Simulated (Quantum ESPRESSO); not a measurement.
# SiO2 (Ama2) in Quantum ESPRESSO: reference runs

How does SiO2 come out in PBE? The cell is run as given and disturbed.

Program: Quantum ESPRESSO 7.5. These are calculated values, not measurements. Logs are shortened: lines on timing, memory, paths and dates and some standing lists are left out, and cuts for length are marked.

## (1) Starting point

It takes space group Ama2 (No. 40, orthorhombic). The conventional cell has a = 8.277 Å, b = 8.809 Å, c = 4.962 Å, α = 90.00°, β = 90.00°, γ = 90.00°. Around Si (site symmetry 1) lie 4 O at 1.61 Å. Around O (site symmetry 1) lie 2 Si at 1.61 Å. O (site symmetry 2) is surrounded by 2 Si at 1.61 Å. Around O (site symmetry m) lie 2 Si at 1.61 Å.

The cell comes from a database or a generator and needn't be the stable form of this composition.

## (2) Single point, PBE

pw.in reads:

```
&CONTROL
  calculation = 'scf'
  prefix = 'pwscf'
  outdir = './tmp'
  pseudo_dir = './pseudo'
  tprnfor = .true.
  tstress = .true.
  disk_io = 'nowf'
/
&SYSTEM
  ibrav = 0
  nat = 12
  ntyp = 2
  ecutwfc = 55
  ecutrho = 440
  nbnd = 43
  occupations = 'smearing'
  smearing = 'fd'
  degauss = 0.00367493
/
&ELECTRONS
  conv_thr = 2.4d-09
  electron_maxstep = 120
  mixing_beta = 0.5
/
ATOMIC_SPECIES
Si    28.0850 Si.pbe-n-rrkjus_psl.1.0.0.UPF
O     15.9990 O.pbe-n-kjpaw_psl.0.1.UPF
CELL_PARAMETERS angstrom
   8.2770600300    0.0000000000    0.0000000000
   0.0000000000    4.4043379700    2.4810154021
   0.0000000000   -4.4043379700    2.4810154021
ATOMIC_POSITIONS crystal
Si     0.0626709400    0.6597634300    0.3313265200
Si     0.5626709400    0.3313265200    0.6597634300
Si     0.4373290600    0.6597634300    0.3313265200
Si     0.9373290600    0.3313265200    0.6597634300
O      0.9566802700    0.9680721200    0.5346744700
O      0.5000000000    0.3965832200    0.3965832200
O      0.0433197300    0.5346744700    0.9680721200
O      0.7500000000    0.4263874800    0.7387680100
O      0.4566802700    0.5346744700    0.9680721200
O      0.2500000000    0.7387680100    0.4263874800
O      0.5433197300    0.9680721200    0.5346744700
O      0.0000000000    0.3965832200    0.3965832200
K_POINTS automatic
4 6 6 0 0 0
```

Potentials or basis: SSSP 1.3 efficiency PBE.

Launch:

```sh
$ OMP_NUM_THREADS=1 mpirun -n 2 pw.x -nk 2 -in pw.in > pw.out
```

pw.out:

```text
This program is part of the open-source Quantum ESPRESSO suite
     for quantum simulation of materials; please cite
         "P. Giannozzi et al., J. Phys.:Condens. Matter 21 395502 (2009);
         "P. Giannozzi et al., J. Phys.:Condens. Matter 29 465901 (2017);
         "P. Giannozzi et al., J. Chem. Phys. 152 154105 (2020);
     in publications or presentations arising from this work. More details at

     file O.pbe-n-kjpaw_psl.0.1.UPF: wavefunction(s)  2P renormalized
     Message from routine setup:
     using ibrav=0 with symmetry is DISCOURAGED, use correct ibrav instead

     K-points division:     npool     =       2
     Subspace diagonalization in iterative solution of the eigenvalue problem:
     a serial algorithm will be used

     G-vector sticks info
     --------------------
     sticks:   dense  smooth     PW     G-vecs:    dense   smooth      PW
     Sum        5227    2621    785               190273    67301   11053

     Using Slab Decomposition

     bravais-lattice index     =            0
     lattice parameter (alat)  =      15.6414  a.u.
     unit-cell volume          =    1220.7108 (a.u.)^3
     number of atoms/cell      =           12
     number of atomic types    =            2
     number of electrons       =        64.00
     number of Kohn-Sham states=           43
     kinetic-energy cutoff     =      55.0000  Ry
     charge density cutoff     =     440.0000  Ry
     scf convergence threshold =      2.4E-09
     mixing beta               =       0.5000
     number of iterations used =            8  plain     mixing
     Exchange-correlation= SLA  PW   PBX  PBC
                           (   1   4   3   4   0   0   0)

     celldm(1)=  15.641377  celldm(2)=   0.000000  celldm(3)=   0.000000
     celldm(4)=   0.000000  celldm(5)=   0.000000  celldm(6)=   0.000000

     crystal axes: (cart. coord. in units of alat)
               a(1) = (   1.000000   0.000000   0.000000 )
               a(2) = (   0.000000   0.532114   0.299746 )
               a(3) = (   0.000000  -0.532114   0.299746 )

     reciprocal axes: (cart. coord. in units 2 pi/alat)
               b(1) = (  1.000000  0.000000 -0.000000 )
               b(2) = ( -0.000000  0.939649  1.668079 )
               b(3) = (  0.000000 -0.939649  1.668079 )

     PseudoPot. # 1 for Si read from file:
     Si.pbe-n-rrkjus_psl.1.0.0.UPF
     Pseudo is Ultrasoft + core correction, Zval =  4.0
     Generated using "atomic" code by A. Dal Corso  v.5.1
     Using radial grid of 1141 points,  6 beta functions with:
                l(1) =   0
                l(2) =   0
                l(3) =   1
                l(4) =   1
                l(5) =   2
                l(6) =   2
     Q(r) pseudized with 0 coefficients

[... 24 lines left out ...]
         4        Si     tau(   4) = (   0.9373291  -0.1747658   0.2970752  )
         5        O      tau(   5) = (   0.9566803   0.2306169   0.4504422  )
         6        O      tau(   6) = (   0.5000000   0.0000000   0.2377484  )
         7        O      tau(   7) = (   0.0433197  -0.2306169   0.4504422  )
         8        O      tau(   8) = (   0.7500000  -0.1662220   0.3492507  )
         9        O      tau(   9) = (   0.4566803  -0.2306169   0.4504422  )
        10        O      tau(  10) = (   0.2500000   0.1662220   0.3492507  )
        11        O      tau(  11) = (   0.5433197   0.2306169   0.4504422  )
        12        O      tau(  12) = (   0.0000000   0.0000000   0.2377484  )

     number of k points=    39  Fermi-Dirac smearing, width (Ry)=  0.0037
                       cart. coord. in units 2pi/alat
        k(    1) = (   0.0000000   0.0000000   0.0000000), wk =   0.0138889
        k(    2) = (   0.0000000  -0.1566081   0.2780132), wk =   0.0555556
        k(    3) = (   0.0000000  -0.3132162   0.5560264), wk =   0.0555556
        k(    4) = (   0.0000000   0.4698243  -0.8340396), wk =   0.0277778
        k(    5) = (   0.0000000   0.0000000   0.5560264), wk =   0.0277778
        k(    6) = (   0.0000000  -0.1566081   0.8340396), wk =   0.0555556
[... 31 lines left out ...]
        k(   38) = (  -0.5000000   0.6264324  -0.0000000), wk =   0.0277778
        k(   39) = (  -0.5000000   0.0000000  -1.6680791), wk =   0.0138889

     Dense  grid:   190273 G-vectors     FFT dimensions: ( 108,  64,  64)

     Smooth grid:    67301 G-vectors     FFT dimensions: (  80,  45,  45)

     Initial potential from superposition of free atoms

     starting charge      63.9978, renormalised to      64.0000
     Starting wfcs are   48 randomized atomic wfcs
     Checking if some PAW data can be deallocated...

     Self-consistent Calculation

     iteration #  1     ecut=    55.00 Ry     beta= 0.50
     Davidson diagonalization with overlap
     ethr =  1.00E-02,  avg # of iterations =  3.4

     total energy              =    -379.31081224 Ry
     estimated scf accuracy    <       3.14018965 Ry
[... 75 lines left out ...]
     iteration # 12     ecut=    55.00 Ry     beta= 0.50
     Davidson diagonalization with overlap
     ethr =  5.09E-12,  avg # of iterations =  3.6

     End of self-consistent calculation

          k = 0.0000 0.0000 0.0000 (  8429 PWs)   bands (ev):

   -18.4774 -18.0410 -17.0560 -16.4181 -16.4164 -16.3787 -16.3689 -16.3683
    -8.5119  -7.4767  -5.3207  -4.8394  -4.7291  -4.6368  -4.4589  -4.3256
    -2.1248  -1.9176  -1.5210  -1.3834  -1.1403  -0.9165  -0.8867  -0.8446
    -0.8435  -0.7860   0.0143   0.0923   0.1454   0.5184   0.7308   0.8351
     6.6369   8.9755   9.5571   9.9154  10.0840  11.0165  11.1338  11.3310
    11.5570  11.7344  12.5321
[... 336 lines left out ...]
   -17.8977 -17.8977 -17.2096 -17.2096 -16.4221 -16.4221 -16.4161 -16.4161
    -7.1839  -7.1839  -5.5870  -5.5870  -4.3634  -4.3634  -4.2581  -4.2581
    -1.9957  -1.9957  -1.5324  -1.5324  -1.4876  -1.4876  -1.0946  -1.0946
    -0.8629  -0.8629  -0.2132  -0.2132   0.2910   0.2910   0.5510   0.5510
     9.2844   9.2844   9.6502   9.6502  10.5604  10.5604  11.3058  11.3058
    11.6957  11.6958  12.4616

     the Fermi energy is     5.0454 ev

!    total energy              =    -380.30890184 Ry
     estimated scf accuracy    <          7.8E-11 Ry
     smearing contrib. (-TS)   =      -0.00000000 Ry
     internal energy E=F+TS    =    -380.30890184 Ry

     The total energy is F=E-TS. E is the sum of the following terms:
     one-electron contribution =    -196.25789153 Ry
     hartree contribution      =     129.38639690 Ry
     xc contribution           =     -85.93722772 Ry
     ewald contribution        =    -151.53272062 Ry
     one-center paw contrib.   =     -75.96745887 Ry

     convergence has been achieved in  12 iterations

     Forces acting on atoms (cartesian axes, Ry/au):

     atom    1 type  1   force =     0.00023635    0.00025747    0.00008314
     atom    2 type  1   force =     0.00023635   -0.00025747    0.00008314
     atom    3 type  1   force =    -0.00023635    0.00025747    0.00008314
     atom    4 type  1   force =    -0.00023635   -0.00025747    0.00008314
     atom    5 type  2   force =    -0.00848939   -0.00752500    0.00059687
     atom    6 type  2   force =     0.00000000    0.00000000   -0.01177656
     atom    7 type  2   force =     0.00848939    0.00752500    0.00059687
     atom    8 type  2   force =     0.00000000    0.00103800    0.01041653
     atom    9 type  2   force =    -0.00848939    0.00752500    0.00059687
     atom   10 type  2   force =     0.00000000   -0.00103800    0.01041653
     atom   11 type  2   force =     0.00848939   -0.00752500    0.00059687
     atom   12 type  2   force =     0.00000000    0.00000000   -0.01177656

     Total force =     0.031832     Total SCF correction =     0.000004

     Computing stress (Cartesian axis) and pressure

          total   stress  (Ry/bohr**3)                   (kbar)     P=       48.41
   0.00032691  -0.00000000  -0.00000000           48.09       -0.00       -0.00
   0.00000000   0.00032137   0.00000000            0.00       47.27        0.00
  -0.00000000   0.00000000   0.00033887           -0.00        0.00       49.85

=------------------------------------------------------------------------------=
   JOB DONE.
=------------------------------------------------------------------------------=
```

Run time: 91 s. Hardware: 2 MPI ranks of AMD EPYC 9R45 (Zen 5), shared host; peak memory 1.1 GiB.

Results:

```yaml
Free_energy: -5174.3662 eV
Pressure: 4.8 GPa
Largest_force: 0.303 eV/Å
Band_gap_on_the_k_mesh: 5.80 eV, direct
```

Forces in eV/Å, atoms in the order of the input:
```
Si   0.006  0.007  0.002
Si   0.006 -0.007  0.002
Si  -0.006  0.007  0.002
Si  -0.006 -0.007  0.002
O   -0.218 -0.193  0.015
O    0.000  0.000 -0.303
O    0.218  0.193  0.015
O    0.000  0.027  0.268
O   -0.218  0.193  0.015
O    0.000 -0.027  0.268
O    0.218 -0.193  0.015
O    0.000  0.000 -0.303
```

Levels at points of the mesh, in eV from the valence-band top:
```tsv
k point	band 28	band 29	band 30	band 31	band 32	band 33	band 34	band 35	band 36	band 37
(0.00, 0.00, 0.00)	-0.74	-0.69	-0.32	-0.10	0.00	5.80	8.14	8.72	9.08	9.25
(0.00, 0.00, -0.50)	-0.93	-0.78	-0.61	-0.45	-0.14	8.06	8.51	9.31	9.49	9.54
(0.00, -0.50, -0.50)	-0.95	-0.75	-0.67	-0.38	-0.07	8.09	8.47	9.14	9.36	9.54
(-0.50, 0.00, 0.00)	-0.74	-0.43	-0.43	-0.10	-0.10	6.66	6.66	9.18	9.18	9.80
(-0.50, 0.00, -0.50)	-0.78	-0.61	-0.51	-0.36	-0.32	8.37	8.63	8.74	9.03	9.64
(-0.50, -0.50, -0.50)	-1.05	-0.54	-0.54	-0.28	-0.28	8.45	8.45	8.82	8.82	9.73
```

A k mesh can miss the band edges.

## (3) Single point, PBE (atoms moved at random, drawn with an rms of 0.05 Å)

pw.in reads:

```
&CONTROL
  calculation = 'scf'
  prefix = 'pwscf'
  outdir = './tmp'
  pseudo_dir = './pseudo'
  tprnfor = .true.
  tstress = .true.
  disk_io = 'nowf'
/
&SYSTEM
  ibrav = 0
  nat = 12
  ntyp = 2
  ecutwfc = 55
  ecutrho = 440
  nbnd = 43
  occupations = 'smearing'
  smearing = 'fd'
  degauss = 0.00367493
/
&ELECTRONS
  conv_thr = 2.4d-09
  electron_maxstep = 120
  mixing_beta = 0.5
/
ATOMIC_SPECIES
Si    28.0850 Si.pbe-n-rrkjus_psl.1.0.0.UPF
O     15.9990 O.pbe-n-kjpaw_psl.0.1.UPF
CELL_PARAMETERS angstrom
   8.2770600300    0.0000000000    0.0000000000
   0.0000000000    4.4043379700    2.4810154021
   0.0000000000   -4.4043379700    2.4810154021
ATOMIC_POSITIONS crystal
Si     0.0649150000    0.6588360000    0.3420220000
Si     0.5642470000    0.3404550000    0.6631050000
Si     0.4435280000    0.6693570000    0.3384910000
Si     0.9343880000    0.3243620000    0.6598150000
O      0.9605920000    0.9684650000    0.5346630000
O      0.5041920000    0.3969890000    0.3927290000
O      0.0400640000    0.5374370000    0.9744550000
O      0.7499110000    0.4219530000    0.7417010000
O      0.4581760000    0.5461740000    0.9735270000
O      0.2491490000    0.7475770000    0.4353170000
O      0.5403490000    0.9679010000    0.5392540000
O      0.0050740000    0.3996040000    0.3972380000
K_POINTS automatic
4 6 6 0 0 0
```

Potentials or basis: SSSP 1.3 efficiency PBE.

Launch:

```sh
$ OMP_NUM_THREADS=1 mpirun -n 2 pw.x -nk 2 -in pw.in > pw.out
```

pw.out:

```text
This program is part of the open-source Quantum ESPRESSO suite
     for quantum simulation of materials; please cite
         "P. Giannozzi et al., J. Phys.:Condens. Matter 21 395502 (2009);
         "P. Giannozzi et al., J. Phys.:Condens. Matter 29 465901 (2017);
         "P. Giannozzi et al., J. Chem. Phys. 152 154105 (2020);
     in publications or presentations arising from this work. More details at

     file O.pbe-n-kjpaw_psl.0.1.UPF: wavefunction(s)  2P renormalized

     K-points division:     npool     =       2
     Subspace diagonalization in iterative solution of the eigenvalue problem:
     a serial algorithm will be used

     G-vector sticks info
     --------------------
     sticks:   dense  smooth     PW     G-vecs:    dense   smooth      PW
     Sum        5227    2621    785               190273    67301   11053

     Using Slab Decomposition

     bravais-lattice index     =            0
     lattice parameter (alat)  =      15.6414  a.u.
     unit-cell volume          =    1220.7108 (a.u.)^3
     number of atoms/cell      =           12
     number of atomic types    =            2
     number of electrons       =        64.00
     number of Kohn-Sham states=           43
     kinetic-energy cutoff     =      55.0000  Ry
     charge density cutoff     =     440.0000  Ry
     scf convergence threshold =      2.4E-09
     mixing beta               =       0.5000
     number of iterations used =            8  plain     mixing
     Exchange-correlation= SLA  PW   PBX  PBC
                           (   1   4   3   4   0   0   0)

     celldm(1)=  15.641377  celldm(2)=   0.000000  celldm(3)=   0.000000
     celldm(4)=   0.000000  celldm(5)=   0.000000  celldm(6)=   0.000000

     crystal axes: (cart. coord. in units of alat)
               a(1) = (   1.000000   0.000000   0.000000 )
               a(2) = (   0.000000   0.532114   0.299746 )
               a(3) = (   0.000000  -0.532114   0.299746 )

     reciprocal axes: (cart. coord. in units 2 pi/alat)
               b(1) = (  1.000000  0.000000 -0.000000 )
               b(2) = ( -0.000000  0.939649  1.668079 )
               b(3) = (  0.000000 -0.939649  1.668079 )
[... 52 lines left out ...]
        k(    3) = (   0.0000000  -0.3132162   0.5560264), wk =   0.0277778
        k(    4) = (   0.0000000   0.4698243  -0.8340396), wk =   0.0138889
        k(    5) = (   0.0000000   0.0000000   0.5560264), wk =   0.0277778
        k(    6) = (   0.0000000  -0.1566081   0.8340396), wk =   0.0277778
[... 68 lines left out ...]
        k(   75) = (   0.5000000  -0.4698243  -0.2780132), wk =   0.0277778
        k(   76) = (   0.5000000  -0.7830405  -0.2780132), wk =   0.0277778

     Dense  grid:   190273 G-vectors     FFT dimensions: ( 108,  64,  64)

     Smooth grid:    67301 G-vectors     FFT dimensions: (  75,  45,  45)

     Initial potential from superposition of free atoms

     starting charge      63.9978, renormalised to      64.0000
     Starting wfcs are   48 randomized atomic wfcs
     Checking if some PAW data can be deallocated...

     Self-consistent Calculation

     iteration #  1     ecut=    55.00 Ry     beta= 0.50
     Davidson diagonalization with overlap
     ethr =  1.00E-02,  avg # of iterations =  3.4

     total energy              =    -379.27632270 Ry
     estimated scf accuracy    <       3.16760614 Ry
[... 71 lines left out ...]
     iteration # 12     ecut=    55.00 Ry     beta= 0.50
     Davidson diagonalization with overlap
     ethr =  6.90E-12,  avg # of iterations =  2.6

     End of self-consistent calculation

          k = 0.0000 0.0000 0.0000 (  8429 PWs)   bands (ev):

   -18.5803 -18.0369 -17.2597 -16.6692 -16.5160 -16.4084 -16.2487 -15.8782
    -8.5442  -7.4623  -5.4701  -4.9228  -4.7012  -4.6365  -4.4404  -4.1468
    -2.2036  -1.9667  -1.5791  -1.4126  -1.1928  -1.1629  -1.0014  -0.8019
    -0.7139  -0.5529  -0.0904   0.0464   0.2837   0.4708   0.8693   0.9647
     6.6016   8.9444   9.5027   9.8449  10.1535  10.8982  11.0981  11.2888
    11.6073  11.7668  12.3848
[... 669 lines left out ...]
   -18.1237 -17.8240 -17.3590 -17.2159 -16.7046 -16.5743 -16.1855 -15.9702
    -7.3907  -7.0104  -5.7239  -5.6283  -4.5480  -4.4026  -4.1604  -3.9817
    -2.2015  -1.9785  -1.8351  -1.7390  -1.4474  -1.2798  -1.0952  -0.9882
    -0.8708  -0.6820  -0.3106  -0.0544   0.1922   0.3639   0.5482   0.7971
     8.9465   9.2737   9.8639  10.1211  10.2970  10.5729  10.9716  11.1546
    11.7189  11.7623  11.9930

     the Fermi energy is     4.9332 ev

!    total energy              =    -380.28167409 Ry
     estimated scf accuracy    <          1.4E-09 Ry
     smearing contrib. (-TS)   =      -0.00000000 Ry
     internal energy E=F+TS    =    -380.28167409 Ry

     The total energy is F=E-TS. E is the sum of the following terms:
     one-electron contribution =    -196.51870524 Ry
     hartree contribution      =     129.51970209 Ry
     xc contribution           =     -85.95872267 Ry
     ewald contribution        =    -151.35625001 Ry
     one-center paw contrib.   =     -75.96769826 Ry

     convergence has been achieved in  12 iterations

     Forces acting on atoms (cartesian axes, Ry/au):

     atom    1 type  1   force =     0.01270939    0.09317081   -0.02686663
     atom    2 type  1   force =    -0.04640657   -0.03640213   -0.02616864
     atom    3 type  1   force =    -0.12481559   -0.02318795   -0.07183513
     atom    4 type  1   force =     0.08405427    0.03936275    0.04207024
     atom    5 type  2   force =    -0.03021049   -0.01894999    0.00120066
     atom    6 type  2   force =     0.00393543   -0.00845530   -0.00880044
     atom    7 type  2   force =    -0.00392212    0.00401461   -0.01113286
     atom    8 type  2   force =    -0.00030504    0.00861742    0.01547690
     atom    9 type  2   force =     0.00263372    0.01232082   -0.01389878
     atom   10 type  2   force =     0.08354897   -0.00207985   -0.00154676
     atom   11 type  2   force =     0.07424813    0.05425192    0.12190138
     atom   12 type  2   force =    -0.05547012   -0.12266312   -0.02039994

     Total force =     0.310629     Total SCF correction =     0.000042

     Computing stress (Cartesian axis) and pressure

          total   stress  (Ry/bohr**3)                   (kbar)     P=       56.98
   0.00044342   0.00003711   0.00013422           65.23        5.46       19.74
   0.00003711   0.00032705   0.00020959            5.46       48.11       30.83
   0.00013422   0.00020959   0.00039147           19.74       30.83       57.59

=------------------------------------------------------------------------------=
   JOB DONE.
=------------------------------------------------------------------------------=
```

Run time: 2.6 min. Hardware: 2 MPI ranks of AMD EPYC 9R45 (Zen 5), shared host; peak memory 1.3 GiB.

Results:

```yaml
Free_energy: -5173.9958 eV
Pressure: 5.7 GPa
Largest_force: 3.926 eV/Å
Band_gap_on_the_k_mesh: 5.64 eV, direct
```

Forces on the atoms (eV/Å):
```
Si   0.327  2.396 -0.691
Si  -1.193 -0.936 -0.673
Si  -3.209 -0.596 -1.847
Si   2.161  1.012  1.082
O   -0.777 -0.487  0.031
O    0.101 -0.217 -0.226
O   -0.101  0.103 -0.286
O   -0.008  0.222  0.398
O    0.068  0.317 -0.357
O    2.148 -0.053 -0.040
O    1.909  1.395  3.134
O   -1.426 -3.154 -0.525
```

Levels at points of the mesh, in eV from the valence-band top:
| k point | band 28 | band 29 | band 30 | band 31 | band 32 | band 33 | band 34 | band 35 | band 36 | band 37 |
| --- | --- | --- | --- | --- | --- | --- | --- | --- | --- | --- |
| (0.00, 0.00, 0.00) | -0.92 | -0.68 | -0.49 | -0.10 | 0.00 | 5.64 | 7.98 | 8.54 | 8.88 | 9.19 |
| (0.00, 0.00, -0.50) | -1.01 | -0.87 | -0.68 | -0.46 | -0.28 | 7.86 | 8.34 | 9.13 | 9.24 | 9.39 |
| (0.00, -0.50, -0.50) | -1.20 | -0.89 | -0.61 | -0.46 | -0.03 | 7.97 | 8.23 | 8.99 | 9.24 | 9.37 |
| (-0.50, 0.00, 0.00) | -0.80 | -0.59 | -0.51 | -0.19 | 0.00 | 6.35 | 6.66 | 8.89 | 9.17 | 9.56 |
| (-0.50, 0.00, -0.50) | -0.91 | -0.84 | -0.57 | -0.44 | -0.36 | 8.23 | 8.34 | 8.49 | 9.04 | 9.42 |
| (-0.50, -0.50, -0.50) | -0.99 | -0.83 | -0.56 | -0.44 | -0.09 | 8.16 | 8.40 | 8.59 | 8.85 | 9.38 |
| (0.00, -0.50, 0.00) | -1.02 | -0.85 | -0.69 | -0.40 | -0.07 | 7.82 | 8.39 | 9.12 | 9.25 | 9.48 |
| (0.50, -0.50, 0.00) | -0.90 | -0.67 | -0.54 | -0.47 | -0.12 | 8.04 | 8.49 | 8.70 | 8.83 | 9.44 |
